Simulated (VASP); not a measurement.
Runs of VASP 6.6.1 on NaCN. It takes space group Imm2 (No. 44, orthorhombic). Conventional cell: a = 3.686 Å, b = 5.610 Å, c = 4.830 Å, α = 90.00°, β = 90.00°, γ = 90.00°. Around Na (site symmetry mm2) lie 4 N at 2.54 to 2.88 Å and 4 C at 2.65 to 2.85 Å. Around N (site symmetry mm2) lie 1 C at 1.18 Å. Around C (site symmetry mm2) lie 1 N at 1.18 Å. The cell comes from a database or a generator and needn't be the stable form of this composition.

```csv
level,gap on the mesh (eV),pressure (GPa),relaxed volume (Å³/atom),largest force (eV/Å)
PBE+TS-HI,5.33,0.0,16.56,0.01
PBE+D3(BJ),5.34,0.0,15.76,0.01
PBE+TS,5.37,0.0,(b),0.01
PBE+D4,5.33,0.0,(a),-
```

Alike in all rows: task relaxation of cell and atoms; potentials or basis VASP PAW PBE potentials, release 64 (Na_pv, N, C); no spin polarisation; cell relaxed; k mesh 9 × 9 × 9; cutoff (eV) 600; smearing fermi-dirac 0.05 eV.

Problem. Estimate the missing entries.

Solution. (a) 16.07; (b) 13.79.

Caveats: the standard files for N, O and F lose accuracy on very short bonds; an odd mesh through Γ misses points on the zone boundary, where band edges often lie; the volume moved by over 15 % at a fixed basis, so the end points are rough (some runs).

Cost: 4 timed runs behind this (inputs of 3 atoms) took 9.1 to 14 min of wall time each, on one MPI rank of AMD EPYC 9R45 (Zen 5). For example: PBE+D4 cell relaxation, 9.1 min; PBE+D3(BJ) cell relaxation, 11 min. Launch command: `mpirun -np 1 vasp_std > vasp.out`. This isn't a like-for-like benchmark. The hosts were shared with other jobs.
